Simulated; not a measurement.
Structures of RhPb: which is lowest?

Plane-wave DFT with scalar-relativistic PAW potentials, cutoff 500 eV, Γ-centred meshes chosen by cell and gap, Gaussian smearing with energies taken to zero width. Every cell was relaxed (cell and atoms) in a run of its own, within the symmetry of its start. Functional: r2SCAN.

Relaxed structures (starts from databases or built by putting these elements on another compound's sites):
A. P4/mmm, 2 atoms in the computed cell, a = 3.433 Å, c = 3.186 Å; sites (symmetry × multiplicity) Pb 4/mmm × 1, Rh 4/mmm × 1; start: built
B. P6/mmm, 6 atoms in the computed cell, a = 5.705 Å, c = 4.459 Å; sites (symmetry × multiplicity) Rh mmm × 3, Pb -6m2 × 2 + 6/mmm × 1; start: database

Question: Rank them by energy. Could pressure change the order?

Answer:
```tsv
structure	group	E − E(lowest) (meV/atom)	V (Å³/atom)	gap on mesh (eV)
B	P6/mmm	0.0	20.95	0.00
A	P4/mmm	234	18.77	0.00
```

B is lowest, 234 meV/atom under A. A is denser by 2.17 Å³/atom, so pressure favours it: ΔE/ΔV, with ΔE in eV and 1 eV/Å³ = 160.2 GPa, gives about 17 GPa for equal enthalpy if both cells were rigid; at such pressures compression changes ΔV much, so this is a scale only. Other structures may lie lower than all of these, and vibrations aren't counted.

Spin-orbit coupling is left out, which matters for the bands of heavy elements. For Tl, Pb and Bi spin-orbit coupling shifts energies too.

Run times: of two timed runs behind this (r2SCAN cell relaxation; inputs of 2 to 6 atoms), the shorter took 3 min of wall time and the longer 6.2 min, on one thread of Arm Neoverse V1 (where recorded). Launch command of the longer: `dft run input.yaml --threads 1 --pin off --max-ram 1331MiB --backend cpu --events-out ev --progress --plain --runs-dir out`. Some hosts were shared, and the program was a development build.
